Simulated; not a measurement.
The system is TaO2.

```
CELL_PARAMETERS angstrom
5.00715 0.00000 0.00000
0.00000 5.00715 0.00000
0.00000 0.00000 2.87610
ATOMIC_POSITIONS crystal
Ta 0.50000 0.50000 0.00000
Ta 0.00000 0.00000 0.50000
O 0.78528 0.78528 0.00000
O 0.21472 0.21472 0.00000
O 0.28528 0.71472 0.50000
O 0.71472 0.28528 0.50000
```

The cell comes from a database or a generator and needn't be the stable form of this composition.

Base run:

```yaml
Program: an electronic-structure code
Functional: PBEsol
Potentials_or_basis: built-in PAW
Cutoff: "420 eV (not typed: the program's choice for these potentials)"
k_mesh: 6 × 6 × 9
Occupations: fermi-dirac, width 0.05 eV
Spin: no spin polarisation
Hubbard_terms: Ta d U = 5 eV
```

Its results: band gap on the k mesh none (metal or under the smearing width); pressure -3.0 GPa; largest force 0.096 eV/Å.

Problem. After a change of settings the same cell gave: band gap on the k mesh none (metal or under the smearing width); pressure -5.2 GPa; largest force 0.073 eV/Å. Which change was it?
A. hubbard terms from Ta d U = 5 eV to none; hubbard projectors from ortho-atomic (the default) to none
B. hubbard terms from Ta d U = 5 eV to Ta d U = 3 eV
C. hubbard terms from Ta d U = 5 eV to Ta d U = 6 eV

Solution. B.

Caveats: spin-orbit coupling is left out, which moves the levels of the heavy elements; U without spin polarisation on a metal has little footing; the PAW data sets come from PBE, with cores solved anew for the run's functional, which leaves a small shift of forces and pressure.

Wall time of the runs with 6 atoms in the input: PBEsol+U band structure (7 runs), 11 to 14 s each; PBEsol band structure, 11 s. They ran on 2 threads of Arm Neoverse V1. Launch command: `dft run input.yaml --threads 2 --pin off --max-ram 5632MiB --backend cpu --events-out ev --progress --plain --runs-dir out`. This isn't a like-for-like benchmark. The hosts were shared with other jobs. The program was a development build.
